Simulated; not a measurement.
SnO₂: gradients before and after relaxing the atoms

Start: a measured structure from the Crystallography Open Database (COD).

```cif
data_SnO2
_symmetry_space_group_name_H-M 'P4_2/mnm'
_symmetry_Int_Tables_number 136
_cell_length_a 4.7380
_cell_length_b 4.7380
_cell_length_c 3.1865
_cell_angle_alpha 90.000
_cell_angle_beta 90.000
_cell_angle_gamma 90.000
loop_
_atom_site_label
_atom_site_type_symbol
_atom_site_symmetry_multiplicity
_atom_site_Wyckoff_symbol
_atom_site_fract_x
_atom_site_fract_y
_atom_site_fract_z
Sn Sn 2 a 0.0000 0.0000 0.0000
O O 4 f 0.3071 0.3071 0.0000
```

One atom of each set is listed.

Computed with an electronic-structure code: DFT, PBE, plane waves and PAW, scalar-relativistic, 420 eV cutoff, Γ-centred 7×7×9 k-points, Fermi–Dirac smearing 0.02 eV.

The largest force at the start is 0.28 eV/Å. Relaxing the ions at fixed cell moves them by 0.011 Å at most (atom 4, O) and 0.009 Å rms. End positions:

Sn (0.0000, 0.0000, 0.0000)
O (0.3054, 0.3054, 0.0000)

```
site  moved (Å)   first shell before    first shell after  V_zz before (10²¹ V/m²)  η before
  Sn      0.000   6 O at 2.05–2.06 Å   6 O at 2.05–2.06 Å                    -5.62      0.90
   O      0.011  3 Sn at 2.05–2.06 Å  3 Sn at 2.05–2.06 Å                   -10.50      0.10
```

Problem. What are V_zz and η after the relaxation?

Solution. 

| site | V_zz after | η after | change of V_zz |
| --- | --- | --- | --- |
| Sn | 5.70 | 0.53 | – |
| O | -10.59 | 0.14 | -0.09 |

The largest change of V_zz along a kept axis is on O, from -10.50 to -10.59. The whole tensor moves most on Sn, by 1.62 along its most changed direction. In per cent, |V_zz| changes by +1 on O (all sites that start above 0.5, bar those whose gradient vanishes or changes sign or whose main axis turns by over 40°). On Sn the largest principal value lies along another axis in the second run, so the two V_zz can't be compared directly.

At this cell the PBE pressure is 11 GPa, so with PBE the cell would grow if it were relaxed. The entry's cell may itself be off. Without spin–orbit coupling (the program notes it for Sn) the gradients can shift by some per cent, and by up to a factor of two, as the program warns.

Timing: of two timed runs behind this (inputs of 6 atoms), the shorter took 9.1 s of wall time and the longer 17 s, on one thread of Intel Xeon 6975P-C (Granite Rapids). Launch command: `dft run input.yaml --threads 1 --pin off --max-ram 3072MiB --backend cpu --events-out ev --progress --plain --runs-dir out`. The hosts were shared with other jobs. The program was a development build.
